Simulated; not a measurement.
# BaTiO3: a point defect seen from the nuclei (Cr on a Ti site)

How do the nuclei near a point defect see it? The defect is Cr on a Ti site in BaTiO3 (cell charge -1), first unrelaxed. The cell is a supercell built from a deposited structure from the Crystallography Open Database (COD). Planned: a single point, then a relaxation, then a check of ecutwfc.

Program: an electronic-structure code. Level of theory: DFT, PBE, plane-wave PAW, default files, scalar-relativistic, as far as a step names no other. These are calculated values, not measurements.

## Step 1: The starting structure

Symmetry: Pm-3m, No. 221, cubic system. Conventional cell: a = 8.012 Å, b = 8.012 Å, c = 8.012 Å, α = 90.00°, β = 90.00°, γ = 90.00°. Ba (site symmetry 3m) has 12 O at 2.83 Å as nearest neighbours. Around Cr (site symmetry m-3m) lie 6 O at 2.00 Å. Ti (site symmetry 4/mmm) is surrounded by 6 O at 2.00 Å. Ti (site symmetry m-3m) has 6 O at 2.00 Å as nearest neighbours. Around O (site symmetry 4mm) lie 1 Cr at 2.00 Å and 1 Ti at 2.00 Å and 4 Ba at 2.83 Å. O (site symmetry mm2) has 2 Ti at 2.00 Å and 4 Ba at 2.83 Å as nearest neighbours. O (site symmetry 4mm) has 2 Ti at 2.00 Å and 4 Ba at 2.83 Å as nearest neighbours.

As a file:

```
Ba Cr Ti O
1.0
     8.01200    0.00000    0.00000
     0.00000    8.01200    0.00000
     0.00000    0.00000    8.01200
Ba Cr Ti O
8 1 7 24
Cartesian
  2.0030 2.0030 2.0030
  2.0030 2.0030 6.0090
  2.0030 6.0090 2.0030
  2.0030 6.0090 6.0090
  6.0090 2.0030 2.0030
  6.0090 2.0030 6.0090
  6.0090 6.0090 2.0030
  6.0090 6.0090 6.0090
  0.0000 0.0000 0.0000
  0.0000 0.0000 4.0060
  0.0000 4.0060 0.0000
  0.0000 4.0060 4.0060
  4.0060 0.0000 0.0000
  4.0060 0.0000 4.0060
  4.0060 4.0060 0.0000
  4.0060 4.0060 4.0060
  2.0030 0.0000 0.0000
  2.0030 0.0000 4.0060
  2.0030 4.0060 0.0000
  2.0030 4.0060 4.0060
  6.0090 0.0000 0.0000
  6.0090 0.0000 4.0060
  6.0090 4.0060 0.0000
  6.0090 4.0060 4.0060
  0.0000 2.0030 0.0000
  0.0000 2.0030 4.0060
  0.0000 6.0090 0.0000
  0.0000 6.0090 4.0060
  4.0060 2.0030 0.0000
  4.0060 2.0030 4.0060
  4.0060 6.0090 0.0000
  4.0060 6.0090 4.0060
  0.0000 0.0000 2.0030
  0.0000 0.0000 6.0090
  0.0000 4.0060 2.0030
  0.0000 4.0060 6.0090
  4.0060 0.0000 2.0030
  4.0060 0.0000 6.0090
  4.0060 4.0060 2.0030
  4.0060 4.0060 6.0090
```

Atom 9 of the input is the impurity.

## Step 2: Single point at the given positions

File input.yaml:

```yaml
crystal:
  lattice:
    - [8.012, 0.0, 0.0]
    - [0.0, 8.012, 0.0]
    - [0.0, 0.0, 8.012]
  atoms:
    - { symbol: Ba, position: [0.25, 0.25, 0.25] }
    - { symbol: Ba, position: [0.25, 0.25, 0.75] }
    - { symbol: Ba, position: [0.25, 0.75, 0.25] }
    - { symbol: Ba, position: [0.25, 0.75, 0.75] }
    - { symbol: Ba, position: [0.75, 0.25, 0.25] }
    - { symbol: Ba, position: [0.75, 0.25, 0.75] }
    - { symbol: Ba, position: [0.75, 0.75, 0.25] }
    - { symbol: Ba, position: [0.75, 0.75, 0.75] }
    - { symbol: Cr, position: [0.0, 0.0, 0.0], spin: 3.0 }
    - { symbol: Ti, position: [0.0, 0.0, 0.5] }
    - { symbol: Ti, position: [0.0, 0.5, 0.0] }
    - { symbol: Ti, position: [0.0, 0.5, 0.5] }
    - { symbol: Ti, position: [0.5, 0.0, 0.0] }
    - { symbol: Ti, position: [0.5, 0.0, 0.5] }
    - { symbol: Ti, position: [0.5, 0.5, 0.0] }
    - { symbol: Ti, position: [0.5, 0.5, 0.5] }
    - { symbol: O, position: [0.25, 0.0, 0.0] }
    - { symbol: O, position: [0.25, 0.0, 0.5] }
    - { symbol: O, position: [0.25, 0.5, 0.0] }
    - { symbol: O, position: [0.25, 0.5, 0.5] }
    - { symbol: O, position: [0.75, 0.0, 0.0] }
    - { symbol: O, position: [0.75, 0.0, 0.5] }
    - { symbol: O, position: [0.75, 0.5, 0.0] }
    - { symbol: O, position: [0.75, 0.5, 0.5] }
    - { symbol: O, position: [0.0, 0.25, 0.0] }
    - { symbol: O, position: [0.0, 0.25, 0.5] }
    - { symbol: O, position: [0.0, 0.75, 0.0] }
    - { symbol: O, position: [0.0, 0.75, 0.5] }
    - { symbol: O, position: [0.5, 0.25, 0.0] }
    - { symbol: O, position: [0.5, 0.25, 0.5] }
    - { symbol: O, position: [0.5, 0.75, 0.0] }
    - { symbol: O, position: [0.5, 0.75, 0.5] }
    - { symbol: O, position: [0.0, 0.0, 0.25] }
    - { symbol: O, position: [0.0, 0.0, 0.75] }
    - { symbol: O, position: [0.0, 0.5, 0.25] }
    - { symbol: O, position: [0.0, 0.5, 0.75] }
    - { symbol: O, position: [0.5, 0.0, 0.25] }
    - { symbol: O, position: [0.5, 0.0, 0.75] }
    - { symbol: O, position: [0.5, 0.5, 0.25] }
    - { symbol: O, position: [0.5, 0.5, 0.75] }
magnetization:
  spin_polarized: true
total_charge: -1
kpoints:
  mp_grid: { grid: [3, 3, 3] }
scf:
  occupations: { method: fermi_dirac, width: 0.01 }
hamiltonian:
  xc: pbe
  pseudopotentials: { kind: paw }
output:
  forces: true
  stress: true
  populations: true
  efg:
    quadrupole_moments_barn: { Ba: 0.236, Cr: -0.15, Ti: 0.247, O: -0.02558 }
    contact_densities: true
  write_density: true
  write_potential: true
  elf: true
  volumetric_format: npy
```

On the command line:

```console
dft run input.yaml --threads 4 --pin off --max-ram 8192MiB --backend cpu --events-out ev --progress --plain --runs-dir out
```

The log of the run:

```text
Warning: RAYON_NUM_THREADS=4 ignored (pool sized by the plan → 4); use --threads N
Ba: output.efg is read without spin–orbit coupling, which moves field gradients at and beside such atoms by some per cent and up to a factor of two; PAW files take it under magnetization.noncollinear and magnetization.spin_orbit
Engine: dft, aarch64-unknown-linux-gnu
Pseudopotentials: kind: paw
Pseudopotential: Ba, paw, valence charge 10, recommended cutoff 420 eV (normal), Ba.paw
Pseudopotential: Cr, paw, valence charge 14, recommended cutoff 420 eV (normal), Cr.paw
Pseudopotential: Ti, paw, valence charge 12, recommended cutoff 420 eV (normal), Ti.paw
Pseudopotential: O, paw, valence charge 6, recommended cutoff 420 eV (normal), O.paw
Functional definition: PBE
  parameter kappa = 0.804
  parameter beta = 0.06672455060314922
  exchange = pbe_x(kappa = kappa, mu = beta*pi^2/3)
  correlation = pbe_c(beta = beta)
Crystal: 40 atoms, lattice volume = 514.307 Å³
Basis set: ecut = 420 eV, 10059 PW (Γ), exchange–correlation on 108×108×108 points (8 copies of the dense FFT grid, shifted against one another)
Bands: 203, of which v1, the nominal top of the filled ones, is band 162 counted from 1 (161 counted from 0)
Symmetry: 48 space group operations
Space group: Pm-3m (ITA 221), of the structure as read, at distance tolerance 8.0e-5 Å
Magnetic group: BNS 221.92 (UNI 1594), of the structure as read, at distance tolerance 8.0e-5 Å
k-points: 4 of 27
Non-local potential: Ba, projectors of the file, l = 0: 3, l = 1: 2, l = 2: 2, l = 3: 2
Non-local potential: Cr, projectors of the file, l = 0: 3, l = 1: 2, l = 2: 3, l = 3: 1
Non-local potential: Ti, projectors of the file, l = 0: 3, l = 1: 2, l = 2: 3, l = 3: 1
Non-local potential: O, projectors of the file, l = 0: 2, l = 1: 2, l = 2: 1
PAW form: soft (Blöchl's): semilocal exchange-correlation on the pseudo side does not see the compensation charge
PAW one-centre angular grid: Ba, 194 points (default); XC on 64 Gauss nodes
PAW one-centre angular grid: Cr, 590 points (default); XC on 64 Gauss nodes
PAW one-centre angular grid: Ti, 590 points (default); XC on 64 Gauss nodes
PAW one-centre angular grid: O, 110 points (default); XC on 64 Gauss nodes
Initial density: superposition of atomic densities (chi_scale 0.1, normalization cell, long waves kept (reshape's long-wave potential 0.01 eV rms))
Starting moments: Σ|m| = 3 μB on 1 of 40 sites
Initial wavefunctions: pseudopotential atomic-orbital guess
Functional: x = pbe(κ = 0.804, μ = 0.2195149727645171), c = pbe(β = 0.06672455060314922)
SCF iter   1: F=—  HF=-82143.059453 eV  |F-HF|=—  |Δ(HF+E_count)|=         —  Δρ=3.02e-2 (↑3.02e-2 ↓2.92e-2)  dr2=2.11e1  dr2_m=1.70e-1  M=3.000 μB ∫|m|=3.270 μB  β_m=0.30  ethr=3.10e-3  ⟨swp⟩=5.2  Hψ=5895  notcnv=0  defer=77
Mixer restart at iter 1: flushing history
preconditioner: auto → Resta (q_TF=auto, 2.525 Å⁻¹)  ε∞=5.9  [insulator: Δε(μ)=0.225 eV  Ē_g=11.543 eV  σ=0.010 eV  W_gap=1.00  n_scr=146 (ndim 8)  ℏωp=25.5 eV  f_vac=0.000  D(μ)=0.00/eV (n_scr^D=0)  ε∞_Penn≈5.9]
spin=Collinear: Resta preconditioning applied to the charge; magnetization (m = ρ↑ − ρ↓) channel mixes plain (no charge-response kernel on spin).
SCF iter   2: F=—  HF=-82140.696458 eV  |F-HF|=—  |Δ(HF+E_count)|=    2.36e0  Δρ=1.90e-2 (↑1.90e-2 ↓1.88e-2)  dr2=8.38e0  dr2_m=1.15e-1  M=3.000 μB ∫|m|=3.238 μB  β_m=0.52  ethr=3.10e-3  ⟨swp⟩=3.0  Hψ=3214  notcnv=0  defer=275
[... 10 lines left out ...]
SCF iter  13: F=—  HF=-82139.207604 eV  |F-HF|=—  |Δ(HF+E_count)|=   2.53e-7  Δρ=3.54e-6 (↑3.54e-6 ↓2.56e-6)  dr2=2.16e-7  dr2_m=4.30e-9  M=3.000 μB ∫|m|=3.241 μB  β_m=0.71  ethr=2.82e-10  ⟨swp⟩=2.0  Hψ=2869  notcnv=0  defer=274
SCF iter  14: F=—  HF=-82139.207604 eV  |F-HF|=—  |Δ(HF+E_count)|=   3.69e-8  Δρ=1.15e-6 (↑1.15e-6 ↓1.14e-6)  dr2=2.10e-8  dr2_m=1.61e-10  M=3.000 μB ∫|m|=3.241 μB  β_m=0.76  ethr=6.67e-11  ⟨swp⟩=2.0  Hψ=2896  notcnv=0  defer=274
[... 71 lines left out ...]
  atom  22  O  V_zz =    +2.521069   η = 0.3216   by run symmetry: allowed   C_q = -1.5593 MHz
            electrostatic potential = -628.009731 V   contact ρ = 2157.339667 e/Å³   contact ρ_s (e/Å³): all electrons +0.002747, valence +0.004039
  atom  23  O  V_zz =    +2.521069   η = 0.3216   by run symmetry: allowed   C_q = -1.5593 MHz
            electrostatic potential = -628.009731 V   contact ρ = 2157.339667 e/Å³   contact ρ_s (e/Å³): all electrons +0.002747, valence +0.004039
  atom  24  O  V_zz =    +2.652519   η = 0.0000   by run symmetry: allowed   C_q = -1.6406 MHz
            electrostatic potential = -627.861014 V   contact ρ = 2157.362481 e/Å³   contact ρ_s (e/Å³): all electrons +0.000128, valence -0.000793
  atom  25  O  V_zz =    +4.600480   η = 0.0000   by run symmetry: allowed   C_q = -2.8455 MHz
            electrostatic potential = -628.253570 V   contact ρ = 2157.295269 e/Å³   contact ρ_s (e/Å³): all electrons -0.075446, valence -0.074377
  atom  26  O  V_zz =    +2.521069   η = 0.3216   by run symmetry: allowed   C_q = -1.5593 MHz
            electrostatic potential = -628.009731 V   contact ρ = 2157.339667 e/Å³   contact ρ_s (e/Å³): all electrons +0.002747, valence +0.004039
  atom  27  O  V_zz =    +4.600480   η = 0.0000   by run symmetry: allowed   C_q = -2.8455 MHz
            electrostatic potential = -628.253570 V   contact ρ = 2157.295269 e/Å³   contact ρ_s (e/Å³): all electrons -0.075446, valence -0.074377
  atom  28  O  V_zz =    +2.521069   η = 0.3216   by run symmetry: allowed   C_q = -1.5593 MHz
            electrostatic potential = -628.009731 V   contact ρ = 2157.339667 e/Å³   contact ρ_s (e/Å³): all electrons +0.002747, valence +0.004039
  atom  29  O  V_zz =    +2.521069   η = 0.3216   by run symmetry: allowed   C_q = -1.5593 MHz
            electrostatic potential = -628.009731 V   contact ρ = 2157.339667 e/Å³   contact ρ_s (e/Å³): all electrons +0.002747, valence +0.004039
  atom  30  O  V_zz =    +2.652519   η = 0.0000   by run symmetry: allowed   C_q = -1.6406 MHz
            electrostatic potential = -627.861014 V   contact ρ = 2157.362481 e/Å³   contact ρ_s (e/Å³): all electrons +0.000128, valence -0.000793
  atom  31  O  V_zz =    +2.521069   η = 0.3216   by run symmetry: allowed   C_q = -1.5593 MHz
            electrostatic potential = -628.009731 V   contact ρ = 2157.339667 e/Å³   contact ρ_s (e/Å³): all electrons +0.002747, valence +0.004039
  atom  32  O  V_zz =    +2.652519   η = 0.0000   by run symmetry: allowed   C_q = -1.6406 MHz
            electrostatic potential = -627.861014 V   contact ρ = 2157.362481 e/Å³   contact ρ_s (e/Å³): all electrons +0.000128, valence -0.000793
  atom  33  O  V_zz =    +4.600480   η = 0.0000   by run symmetry: allowed   C_q = -2.8455 MHz
            electrostatic potential = -628.253570 V   contact ρ = 2157.295269 e/Å³   contact ρ_s (e/Å³): all electrons -0.075446, valence -0.074377
  atom  34  O  V_zz =    +4.600480   η = 0.0000   by run symmetry: allowed   C_q = -2.8455 MHz
            electrostatic potential = -628.253570 V   contact ρ = 2157.295269 e/Å³   contact ρ_s (e/Å³): all electrons -0.075446, valence -0.074377
  atom  35  O  V_zz =    +2.521069   η = 0.3216   by run symmetry: allowed   C_q = -1.5593 MHz
            electrostatic potential = -628.009731 V   contact ρ = 2157.339667 e/Å³   contact ρ_s (e/Å³): all electrons +0.002747, valence +0.004039
  atom  36  O  V_zz =    +2.521069   η = 0.3216   by run symmetry: allowed   C_q = -1.5593 MHz
            electrostatic potential = -628.009731 V   contact ρ = 2157.339667 e/Å³   contact ρ_s (e/Å³): all electrons +0.002747, valence +0.004039
  atom  37  O  V_zz =    +2.521069   η = 0.3216   by run symmetry: allowed   C_q = -1.5593 MHz
            electrostatic potential = -628.009731 V   contact ρ = 2157.339667 e/Å³   contact ρ_s (e/Å³): all electrons +0.002747, valence +0.004039
  atom  38  O  V_zz =    +2.521069   η = 0.3216   by run symmetry: allowed   C_q = -1.5593 MHz
            electrostatic potential = -628.009731 V   contact ρ = 2157.339667 e/Å³   contact ρ_s (e/Å³): all electrons +0.002747, valence +0.004039
  atom  39  O  V_zz =    +2.652519   η = 0.0000   by run symmetry: allowed   C_q = -1.6406 MHz
            electrostatic potential = -627.861014 V   contact ρ = 2157.362481 e/Å³   contact ρ_s (e/Å³): all electrons +0.000128, valence -0.000793
  atom  40  O  V_zz =    +2.652519   η = 0.0000   by run symmetry: allowed   C_q = -1.6406 MHz
            electrostatic potential = -627.861014 V   contact ρ = 2157.362481 e/Å³   contact ρ_s (e/Å³): all electrons +0.000128, valence -0.000793
--- Band table (eV; the first three rows and the last of 8) ---
[... 4 lines left out ...]
--- Löwdin populations: 40 sites ---
  site symbol       q [e]    m [muB]
[... 40 lines left out ...]
  spilling = 0.009345 (of n_electrons = 323.000000)
```

Wall time 53 s (4 threads of Arm Neoverse V1, shared host); peak memory 2.5 GiB.

At the end: gap on the mesh 0.35 eV, largest force 0.620 eV/Å, pressure -0.9 GPa, net moment 3.00 μB.

Site by site (atoms counted from 1):

| site | atoms | distance from the defect (Å) | V_zz (10²¹ V/m²) | η | C_Q (MHz) | m (μB) | A_iso (MHz) |
| --- | --- | --- | --- | --- | --- | --- | --- |
| Cr | 9 | 0.00 | 0.00 | – | 0 (⁵³Cr) | 2.18 | 28.8 (⁵³Cr) |
| O17 | 17, 21, 25, 27, … | 2.00 | 4.60 | 0.00 | -2.85 (¹⁷O) | 0.00 | 2.3 (¹⁷O) |
| Ba | 1, 2, 3, 4, … | 3.47 | -0.65 | 0.00 | -3.72 (¹³⁷Ba) | 0.00 | -0.1 (¹³⁷Ba) |
| Ti10 | 10, 11, 13 | 4.01 | -0.62 | 0.00 | -3.68 (⁴⁹Ti) | 0.05 | 2.0 (⁴⁷Ti) |
| O18 | 18, 19, 22, 23, … | 4.48 | 2.52 | 0.32 | -1.56 (¹⁷O) | 0.00 | -0.1 (¹⁷O) |
| Ti12 | 12, 14, 15 | 5.67 | 0.62 | 0.00 | 3.71 (⁴⁹Ti) | 0.02 | 0.3 (⁴⁷Ti) |
| O20 | 20, 24, 30, 32, … | 6.01 | 2.65 | 0.00 | -1.64 (¹⁷O) | 0.00 | 0.0 (¹⁷O) |
| Ti16 | 16 | 6.94 | 0.00 | – | 0 (⁴⁹Ti) | 0.00 | 0.0 (⁴⁷Ti) |

C_Q = eQV_zz/h, which is 24.18 MHz for Q = 1 b and V_zz = 10²¹ V/m²; η = (V_xx − V_yy)/V_zz. Q values from Pyykkö, Mol. Phys. 116, 1328 (2018).

A_iso = (2μ₀/3) g_e μB g_N μN ρ_s(0)/(2S h), from the all-electron spin density at the nucleus.

Direction of the V_zz axis (Cartesian unit vector):

```
site  atom     x     y     z
  Ba     1  0.58  0.58  0.58
Ti10    10  0.00  0.00  1.00
Ti12    12  1.00  0.00  0.00
 O17    17  1.00  0.00  0.00
 O18    18  1.00  0.00  0.00
 O20    20  1.00  0.00  0.00
```

Density in a lattice plane of the grid's cell (edges 8.01 and 8.01 Å, at 0.000 of the third edge), which holds Cr and Ti and O.

Ten even steps from '0' (0.04 e/Å³) to '9' (22.69 e/Å³):
```
420001110002320001110002
000000000000000000000000
000000000000000000000000
110000000001110000000001
320000000002320000000002
110000000001110000000001
000000000000000000000000
000000000000000000000000
320001110002320001110002
431002320013431002320013
320001110002320001110002
000000000000000000000000
000000000000000000000000
110000000001110000000001
320000000002320000000002
110000000001110000000001
000000000000000000000000
000000000000000000000000
420001110002320001110002
951002320013431002320015
```
Columns run along the first of these edges and rows up along the second, over one cell in 24 and 20 even steps from the bottom left corner. Atoms in the plane (fractional): Cr at (0.00, 0.00), Ti at (0.00, 0.50), Ti at (0.50, 0.00), Ti at (0.50, 0.50), O at (0.25, 0.00), O at (0.25, 0.50), O at (0.75, 0.00), O at (0.75, 0.50), O at (0.00, 0.25), O at (0.00, 0.75), O at (0.50, 0.25), O at (0.50, 0.75).

ELF in the same plane.

Ten even steps from ' ' (0.00) to '@' (0.98):
```
%%##--..##%%##%%##::--**++**--::##%%##%%##..--##
........==######==..  ::--::  ..==######==......
**++--..  ..::::  ..--++**++--..  ::::..  ..--++
##%%##==          ==##%%##%%##==          ==##%%
::**%%++..      ..++%%**--**%%++..      ..++%%**
##%%##==          ==##%%##%%##==          ==##%%
++++==..  ::::::  ..==++**++==..  ::::::  ..==++
--::....==######==..  ::--::  ..==######==....::
==**--..##%%##%%##::--**++**--::##%%##%%##..--**
  ==++::##**--**##::++--  --++::##**--**##::++==
==**--..##%%##%%##::--**++**--::##%%##%%##..--**
--::....==######==..  ::--::  ..==######==....::
++++==..  ::::::  ..==++**++==..  ::::::  ..==++
##%%##==          ==##%%##%%##==          ==##%%
::**%%++..      ..++%%**--**%%++..      ..++%%**
##%%##==          ==##%%##%%##==          ==##%%
**++--..  ..::::  ..--++**++--..  ::::..  ..--++
........==######==..  ::--::  ..==######==......
%%##--..##%%##%%##::--**++**--::##%%##%%##..--##
@@%%--::%%**::**##::++--  --++::##**::**%%::--%%
```
Columns run along the first of these edges and rows up along the second, over one cell in 24 and 20 even steps from the bottom left corner. Atoms in the plane (fractional): Cr at (0.00, 0.00), Ti at (0.00, 0.50), Ti at (0.50, 0.00), Ti at (0.50, 0.50), O at (0.25, 0.00), O at (0.25, 0.50), O at (0.75, 0.00), O at (0.75, 0.50), O at (0.00, 0.25), O at (0.00, 0.75), O at (0.50, 0.25), O at (0.50, 0.75).

Both are smooth fields of the valence electrons: close to the nuclei they are not physical.

Spin density (up less down) in a lattice plane of the grid's cell (edges 8.01 and 8.01 Å, at 0.000 of the third edge), which holds Cr and Ti and O.

Ten even steps from '0' (-0.09 e/Å³) to '9' (4.29 e/Å³):
```
320000000000000000000002
000000000000000000000000
000000000000000000000000
000000000000000000000000
000000000000000000000000
000000000000000000000000
000000000000000000000000
000000000000000000000000
000000000000000000000000
000000000000000000000000
000000000000000000000000
000000000000000000000000
000000000000000000000000
000000000000000000000000
000000000000000000000000
000000000000000000000000
000000000000000000000000
000000000000000000000000
320000000000000000000002
950000000000000000000005
```
Columns run along the first of these edges and rows up along the second, over one cell in 24 and 20 even steps from the bottom left corner. Atoms in the plane (fractional): Cr at (0.00, 0.00), Ti at (0.00, 0.50), Ti at (0.50, 0.00), Ti at (0.50, 0.50), O at (0.25, 0.00), O at (0.25, 0.50), O at (0.75, 0.00), O at (0.75, 0.50), O at (0.00, 0.25), O at (0.00, 0.75), O at (0.50, 0.25), O at (0.50, 0.75).

Maxima of ELF outside the ion cores: 0.83 in the shell around O, 0.6 Å from O.

(Continued in part 2 of 3.)
